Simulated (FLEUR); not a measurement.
Crystal: MnAu.

```
CELL_PARAMETERS angstrom
3.18872 0.00000 0.00000
0.00000 3.18872 0.00000
0.00000 0.00000 3.30986
ATOMIC_POSITIONS crystal
Au 0.00000 0.00000 0.00000
Mn 0.50000 0.50000 0.50000
```

The cell comes from a database or a generator and needn't be the stable form of this composition.

Base run:

| Property | Result |
| --- | --- |
| Program | FLEUR MaX-R8.1 (later development tree) |
| Functional | SCAN |
| Potentials or basis | all-electron |
| Basis | FLAPW |
| Kmax | 4.1 1/bohr |
| k mesh | 8 × 8 × 8 |
| Occupations | fermi-dirac, width 0.05 eV |
| Spin | collinear spin, ferromagnetic start |
| Starting moments | [0.0, 4.001] μB |

Its results: band gap on the k mesh none (metal or under the smearing width); net moment 4.34 μB per cell; site moments Au +0.07; Mn +4.25 μB.

Q: The run is repeated on the same cell with these changes: functional from SCAN to LDA. What comes out?

A: Band gap on the k mesh none (metal or under the smearing width); net moment 4.03 μB per cell; site moments Au +0.08; Mn +3.85 μB.

Caveats: the meta-GGA is that of a development version, with a GGA for the radial functions and cores and without core tails (some runs).

Wall time of the runs with 2 atoms in the input: LDA single point, 2.4 min; SCAN single point, 2.9 min. They ran on one thread of Arm Neoverse V2. Launch command: `inpgen -f crystal.txt -profile fastHighL; fleur_MPI`. This isn't a like-for-like benchmark. The hosts were shared with other jobs, which can slow a run.
